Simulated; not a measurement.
**TaRu: levels along high-symmetry lines**

```xyz
2
Lattice="3.0530 0.0000 0.0000 0.0000 3.0530 0.0000 0.0000 0.0000 3.3890" Properties=species:S:1:pos:R:3 pbc="T T T"
Ta    1.5265    1.5265    1.6945
Ru    0.0000    0.0000    0.0000
```

Atom numbers follow the list: Ta1, Ru2.

The cell is COD entry 1523017, as deposited and not checked against the literature; nothing was relaxed.

Spin polarisation is left out, and whether a magnetic state lies lower isn't shown here.

No spin–orbit coupling, which matters for the heavy atoms here.

The calculation used DFT, PBE, all-electron LAPW, scalar-relativistic.

Settings: a Γ-centred 11×11×10 k mesh, Fermi–Dirac smearing of 0.05 eV, basis error target 0.5 meV/atom, no spin polarisation.

Points in fractions of the reciprocal vectors of this cell: Γ (0, 0, 0), X (0, 0.5, 0), M (0.5, 0.5, 0), Z (0, 0, 0.5), R (0, 0.5, 0.5), A (0.5, 0.5, 0.5). The path joins them by straight lines in the order Γ–X–M–Γ–Z–R–A–Z–X; legs that retrace an earlier one aren't tabulated. Energies are in eV from the Fermi level.

(1) Metal or insulator at this level of theory?

(2) Tabulate bands 35 to 41, counted from the lowest band of the run, along the path.

## Answers

(1) No gap opens: metallic or semimetallic.

(2) 
| k (1/Å) | point | band 35 | band 36 | band 37 | band 38 | band 39 | band 40 | band 41 |
| --- | --- | --- | --- | --- | --- | --- | --- | --- |
| 0.00 | Γ | -2.36 | -2.36 | -1.52 | 0.45 | 1.79 | 4.33 | 4.43 |
| 0.15 |  | -2.39 | -2.32 | -1.55 | 0.47 | 1.71 | 3.73 | 3.98 |
| 0.29 |  | -2.46 | -2.20 | -1.64 | 0.45 | 1.58 | 2.62 | 3.21 |
| 0.44 |  | -2.53 | -2.00 | -1.75 | 0.16 | 1.57 | 1.64 | 2.36 |
| 0.59 |  | -2.59 | -1.86 | -1.75 | -0.41 | 0.67 | 1.60 | 1.84 |
| 0.74 |  | -2.61 | -1.94 | -1.50 | -1.09 | -0.04 | 1.00 | 1.90 |
| 0.88 |  | -2.60 | -1.99 | -1.73 | -1.29 | -0.50 | 0.62 | 1.77 |
| 1.03 | X | -2.59 | -2.05 | -2.00 | -1.21 | -0.67 | 0.48 | 1.68 |
| 1.18 |  | -2.72 | -2.50 | -1.86 | -1.31 | 0.06 | 0.52 | 1.78 |
| 1.32 |  | -3.07 | -2.63 | -2.52 | -0.48 | 0.61 | 1.05 | 2.02 |
| 1.47 |  | -3.30 | -2.89 | -2.00 | 0.41 | 0.71 | 2.05 | 2.29 |
| 1.62 |  | -3.84 | -2.11 | -1.10 | 0.81 | 1.31 | 2.42 | 3.01 |
| 1.76 |  | -4.23 | -1.19 | -0.04 | 0.89 | 2.15 | 2.29 | 3.84 |
| 1.91 |  | -4.47 | -0.26 | 0.92 | 0.98 | 1.85 | 2.76 | 4.43 |
| 2.06 | M | -4.55 | 0.27 | 1.14 | 1.35 | 1.35 | 2.96 | 4.65 |
| 2.27 |  | -4.33 | -0.57 | 0.29 | 1.37 | 1.75 | 2.62 | 4.10 |
| 2.47 |  | -3.70 | -1.86 | -1.09 | 0.86 | 1.76 | 2.02 | 2.88 |
| 2.68 |  | -3.10 | -2.77 | -2.05 | 0.38 | 1.41 | 1.59 | 1.62 |
| 2.89 |  | -3.31 | -2.15 | -1.88 | 0.76 | 0.87 | 1.01 | 1.48 |
| 3.10 |  | -2.84 | -1.84 | -1.83 | 0.70 | 1.35 | 1.56 | 2.24 |
| 3.31 |  | -2.49 | -2.20 | -1.59 | 0.51 | 1.64 | 3.18 | 3.64 |
| 3.51 | Γ | -2.36 | -2.36 | -1.52 | 0.45 | 1.79 | 4.33 | 4.43 |
| 3.65 |  | -2.35 | -2.35 | -1.49 | 0.33 | 1.78 | 4.14 | 4.14 |
| 3.78 |  | -2.30 | -2.30 | -1.41 | -0.01 | 1.72 | 3.47 | 3.47 |
| 3.91 |  | -2.22 | -2.22 | -1.29 | -0.50 | 1.56 | 2.70 | 2.70 |
| 4.04 |  | -2.11 | -2.11 | -1.14 | -1.10 | 1.22 | 1.97 | 1.97 |
| 4.18 |  | -1.99 | -1.99 | -1.71 | -1.00 | 0.71 | 1.37 | 1.37 |
| 4.31 |  | -2.26 | -1.87 | -1.87 | -0.89 | 0.24 | 0.96 | 0.96 |
| 4.44 | Z | -2.52 | -1.82 | -1.82 | -0.85 | 0.06 | 0.81 | 0.81 |
| 4.59 |  | -2.68 | -1.92 | -1.50 | -1.17 | -0.16 | 1.09 | 1.18 |
| 4.73 |  | -2.72 | -2.19 | -1.76 | -0.93 | -0.45 | 1.55 | 1.93 |
| 4.88 |  | -2.55 | -2.35 | -2.34 | -0.63 | -0.32 | 1.91 | 2.74 |
| 5.03 |  | -2.82 | -2.44 | -1.59 | -0.71 | 0.27 | 2.05 | 3.50 |
| 5.18 |  | -3.18 | -1.55 | -0.69 | -0.65 | 0.77 | 1.87 | 4.07 |
| 5.32 |  | -3.38 | -0.91 | -0.33 | 0.21 | 1.05 | 1.35 | 4.21 |
| 5.47 | R | -3.44 | -0.83 | 0.54 | 0.56 | 0.63 | 1.08 | 4.26 |
| 5.62 |  | -3.47 | -0.81 | 0.30 | 0.32 | 0.57 | 1.18 | 4.26 |
| 5.76 |  | -3.54 | -0.74 | -0.36 | -0.26 | 0.57 | 1.46 | 4.26 |
| 5.91 |  | -3.62 | -1.12 | -0.92 | -0.64 | 0.57 | 1.94 | 4.26 |
| 6.06 |  | -3.68 | -1.83 | -1.55 | -0.53 | 0.55 | 2.60 | 4.28 |
| 6.20 |  | -3.39 | -2.45 | -2.08 | -0.43 | 0.48 | 3.32 | 4.40 |
| 6.35 |  | -2.93 | -2.80 | -2.43 | -0.36 | 0.37 | 3.70 | 4.84 |
| 6.50 | A | -3.21 | -2.56 | -2.56 | -0.34 | 0.31 | 3.76 | 5.15 |
| 6.71 |  | -2.86 | -2.70 | -2.65 | -0.38 | 0.44 | 3.65 | 4.54 |
| 6.91 |  | -3.01 | -2.85 | -2.50 | -0.47 | 0.72 | 3.26 | 3.32 |
| 7.12 |  | -3.35 | -2.98 | -2.28 | -0.49 | 0.95 | 2.00 | 2.83 |
| 7.33 |  | -3.36 | -2.82 | -2.20 | -0.41 | 0.75 | 1.03 | 2.70 |
| 7.54 |  | -3.17 | -2.27 | -2.10 | -0.37 | -0.28 | 0.96 | 2.84 |
| 7.75 |  | -2.83 | -1.93 | -1.44 | -1.31 | -0.13 | 0.86 | 1.78 |
| 7.95 | Z | -2.52 | -1.82 | -1.82 | -0.85 | 0.06 | 0.81 | 0.81 |
| 8.15 |  | -2.51 | -1.98 | -1.48 | -1.14 | 0.00 | 1.21 | 1.24 |
| 8.35 |  | -2.51 | -2.39 | -1.43 | -0.76 | 0.00 | 1.57 | 1.74 |
| 8.55 |  | -2.70 | -2.53 | -1.58 | -0.16 | 0.14 | 1.50 | 1.86 |
| 8.74 |  | -2.73 | -2.55 | -1.66 | -0.07 | 0.11 | 1.61 | 1.71 |
| 8.94 |  | -2.58 | -2.46 | -1.66 | -0.61 | -0.15 | 1.38 | 1.89 |
| 9.14 |  | -2.62 | -2.11 | -1.51 | -1.47 | -0.45 | 0.87 | 1.79 |
| 9.34 | X | -2.59 | -2.05 | -2.00 | -1.21 | -0.67 | 0.48 | 1.68 |

The run behind this (2 atoms in its input) took 1.7 min on one thread of Arm Neoverse V1, with a peak memory of 0.74 GiB. Command: `dft run input.yaml --threads 1 --pin off --max-ram 2048MiB --backend cpu --events-out ev --progress --plain --runs-dir out`. The host was shared with other jobs. The program was a development build.
